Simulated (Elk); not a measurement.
**PrHg (Pm-3m): Fourier components of the computed spin density**

```
Pr Hg
1.0
     3.79900    0.00000    0.00000
     0.00000    3.79900    0.00000
     0.00000    0.00000    3.79900
Pr Hg
1 1
Direct
  0.50000 0.50000 0.50000
  0.00000 0.00000 0.00000
```

Geometry: a structure as deposited in COD; nothing is relaxed.

Settings: PBE, 7×7×7 k mesh, Fermi–Dirac smearing of 0.05 eV. Elk is version 11.2.3 with local patches, all-electron APW+lo. Site moments are integrated in spheres about the atoms. Seed fields start moments on Pr1↑.

Site moments (μB): Pr1 2.35, Hg2 0.02. Cell moment 2.60 μB.

F_M is the Fourier component of the spin density over the cell (no orbital part, no thermal factor), F_c that of the electron density; indices refer to the reciprocal vectors of the cell shown.

```tsv
h k l	equivalent reflections	sin θ/λ (1/Å)	size of F_M (μB/cell)	size of F_c (e/cell)
0 0 0	1	0.000	2.600	139.00
0 -1 0	6	0.132	1.949	21.55
-1 0 1	12	0.186	1.570	?
1 1 1	8	0.228	1.316	20.05
0 0 -2	6	0.263	1.168	106.06
-1 0 -2	24	0.294	?	19.11
-1 1 -2	24	0.322	0.889	98.31
2 2 0	12	0.372	0.731	92.38
2 -2 1	24	0.395	0.622	17.48
0 0 3	6	0.395	0.582	17.54
-3 1 0	24	0.416	0.543	87.52
-1 -1 -3	24	0.437	0.485	16.80
2 -2 -2	8	0.456	0.424	83.51
-2 -3 0	24	0.475	0.432	16.15
-2 1 3	48	0.492	0.371	80.11
4 0 0	6	0.526	0.220	77.05
3 2 -2	24	0.543	0.247	15.19
-4 0 -1	24	0.543	?	15.23
1 -4 -1	24	0.558	0.207	74.43
0 -3 3	12	0.558	0.303	74.51
-3 3 -1	24	0.574	0.250	14.73
0 4 2	24	0.589	0.209	72.08
4 2 1	48	0.603	0.179	14.40
-3 2 -3	24	0.617	0.133	69.86
4 -2 2	24	0.645	0.113	67.89
-3 -4 0	24	0.658	0.184	13.69
```

Give the missing entry: row "-4 0 -1", column "size of F_M (μB/cell)".

0.215.

Fill in "size of F_c (e/cell)" for the row "-1 0 1".

117.27.

What belongs in the row "-1 0 -2", column "size of F_M (μB/cell)"?

1.022.

One atom carries nearly all of the moment. What form factor |F_M|/|F_M(000)| does (-1 0 1) give?

0.60 at sin θ/λ = 0.186 1/Å.

Elk makes no search for lower states. Without U a semilocal functional puts the f levels too near the Fermi level, which can change moments and the order of magnetic states; site and cell moments are spin moments. Spin–orbit coupling is left out although heavy atoms are present. With open f shells a run can end in a state that isn't the lowest. The state reached may lie above the lowest one, so it isn't offered as the ground state. The magnetic state is the one that this cell and start allow. It needn't be the compound's measured order, which may need a larger cell or be absent.

Time and hardware: the Elk run behind this (2 atoms in its input) took 33 s of wall time on 2 threads of Arm Neoverse V1. Command: `OMP_NUM_THREADS=2 elk`. The host was shared, so the time is rough.
